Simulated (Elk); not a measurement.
An Elk run on LuSb with settings drawn from a wide range, so not all are converged; totals and levels move with the basis, and no second program has checked them. The calculation used DFT, AM05, all-electron APW+lo, Dirac cores, scalar-relativistic bands in Elk 11.2.3 with local patches. Elk's input is in atomic units.

Command: `OMP_NUM_THREADS=1 elk` The run took about 66 s on 1 thread of a shared machine.

```
tasks
  0
  110
  115
  10
  21

xctype
  30

rgkmax
  8.5

gmaxvr
  12

lmaxapw
  9

lmaxo
  8

lmaxi
  4

nrmtscf
  2.5

nempty
  6

epspot
  1e-06

epsengy
  0.0001

maxscl
  60

swidth
  0.0005

stype
  1

lradstp
  2

mixtype
  3

hmaxvr
  6

tforce
  .false.

sppath
  './'

avec
  0.00000000000 5.70495474570 5.70495474570
  5.70495474570 0.00000000000 5.70495474570
  5.70495474570 5.70495474570 0.00000000000

atoms
  2
  'Lu.in'
  1
  0.000000000000 0.000000000000 0.000000000000   0.000 0.000 0.000
  'Sb.in'
  1
  0.500000000000 0.500000000000 0.500000000000   0.000 0.000 0.000

ngridk
  9 9 9

wplot
  120 100 1
  -0.55 0.3

plot1d
  8 30
  0.0000000000 0.0000000000 0.0000000000
  0.5000000000 0.0000000000 0.5000000000
  0.6250000000 0.2500000000 0.6250000000
  0.3750000000 0.3750000000 0.7500000000
  0.0000000000 0.0000000000 0.0000000000
  0.5000000000 0.5000000000 0.5000000000
  0.5000000000 0.2500000000 0.7500000000
  0.5000000000 0.0000000000 0.5000000000
```

Muffin-tin radii in the species files: Sb 2.55, Lu 2.75 bohr.

Structure from Materials Project entry mp-516 (possibly hypothetical), not relaxed further. The listed cell was then made from it by scaling, straining or moving an atom.

No spin–orbit coupling, which matters for the heavy atoms here.

Problem. What does the run give?

Solution. It converged; total energy -21051.1083 Ha, charge error 0.0011 e; sphere charges Lu1 69.11, Sb2 49.10 e; gap none; Lu1 core levels 1s 63109.7, 2s 10734.1, 2p1/2 10246.3, 2p3/2 9130.1, 3s 2428.8, 3p1/2 2213.0, 3p3/2 1975.0, 3d3/2 1608.4, 3d5/2 1556.4, 4s 479.5, 4p1/2 391.7, 4p3/2 337.4, 4d3/2 193.0, 4d5/2 183.1 eV below the Fermi level; 15 SCF iterations.
